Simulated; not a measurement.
# ZrGa3: response to a stretch of c alone

The task here is to estimate one member of a computed series from the others.

Computed with an electronic-structure code (DFT PBEsol, scalar-relativistic, plane waves, PAW, unless a step's input says otherwise).

## Starting point

The structure is tetragonal, space group I4/mmm (No. 139). The conventional cell has a = 3.862 Å, b = 3.862 Å, c = 9.038 Å, α = 90.00°, β = 90.00°, γ = 90.00°. Zr (site symmetry 4/mmm) has 12 Ga at 2.73 to 2.97 Å in its first shell of neighbours. Ga (site symmetry 4/mmm) is surrounded by 4 Zr at 2.73 Å and 8 Ga at 2.97 Å. Ga (site symmetry -4m2) is surrounded by 8 Ga at 2.73 to 2.97 Å and 4 Zr at 2.97 Å.

Structure file:

```xyz
8
Lattice="3.8618 0.0000 0.0000 0.0000 3.8618 0.0000 0.0000 0.0000 9.0377" Properties=species:S:1:pos:R:3 pbc="T T T"
Zr    0.0000    0.0000    0.0000
Zr    1.9309    1.9309    4.5189
Ga    1.9309    1.9309    0.0000
Ga    0.0000    1.9309    2.2594
Ga    1.9309    0.0000    2.2594
Ga    0.0000    0.0000    4.5189
Ga    1.9309    0.0000    6.7783
Ga    0.0000    1.9309    6.7783
```

Set-up of the first run:

input.yaml

```yaml
crystal:
  lattice:
    - [3.8617900208, 0.0, 0.0]
    - [0.0, 3.8617900208, 0.0]
    - [0.0, 0.0, 9.0377462766]
  atoms:
    - { symbol: Zr, position: [0.0, 0.0, 0.0] }
    - { symbol: Zr, position: [0.5, 0.5, 0.5] }
    - { symbol: Ga, position: [0.5, 0.5, 0.0] }
    - { symbol: Ga, position: [0.0, 0.5, 0.25] }
    - { symbol: Ga, position: [0.5, 0.0, 0.25] }
    - { symbol: Ga, position: [0.0, 0.0, 0.5] }
    - { symbol: Ga, position: [0.5, 0.0, 0.75] }
    - { symbol: Ga, position: [0.0, 0.5, 0.75] }
basis:
  ecutwfc: 420
kpoints:
  mp_grid: { grid: [10, 10, 4] }
hamiltonian:
  xc: pbesol
scf:
  occupations: { method: gaussian, width: 0.1 }
output:
  forces: true
  stress: true
  eigenvalues: true
```

Launch:

```bash
> dft run input.yaml --threads 1 --pin off --max-ram 2560MiB --backend cpu --events-out ev --progress --plain --runs-dir out
```

Among the steps run: Reference cell for the strains; At -1.0 %; The cell strained by +1.0 %; Strain -2.0 %; At +2.0 %; At -3.0 %; At +3.0 %.

One table of the session follows, with a row left open; its other results are not shown here.

Lengths are those of the vectors of the cell that was run; stresses in GPa:

| strain (%) | ΔE (meV/atom) | c (Å) |
| --- | --- | --- |
| -3.0 | 9.9 | 8.767 |
| -2.0 | ? | ? |
| -1.0 | 1.0 | 8.947 |
| +0.0 | 0.0 | 9.038 |
| +1.0 | 1.0 | 9.128 |
| +2.0 | 3.9 | 9.219 |
| +3.0 | 8.6 | 9.309 |

Estimate the missing values for strain (%) = -2.0.

Worked estimate for «ΔE (meV/atom)». A straight line through the neighbours (-3.0, 9.9) and (-1.0, 1.0) gives 9.9 + (1.0 − 9.9) × (-2.0 + 3.0) / (-1.0 + 3.0) = 5.5; a parabola fitted to 3 rows on both sides gives 4.3.

**Answer.** ΔE (meV/atom): 4.2; c (Å): 8.857. In «ΔE (meV/atom)» the line misses by +1.3 and the parabola by +0.1.

ΔE is over the unstrained cell. Stress in GPa, positive in compression, on the Cartesian axes of the input. 

Wall time of the runs: PBEsol single point (7 runs, 8 atoms), 24 to 44 s each; PBEsol cell relaxation (4 atoms), 3.2 min. They ran on one thread of Arm Neoverse V2. This isn't a like-for-like benchmark. The hosts were shared, so the times are rough. The program was a development build.
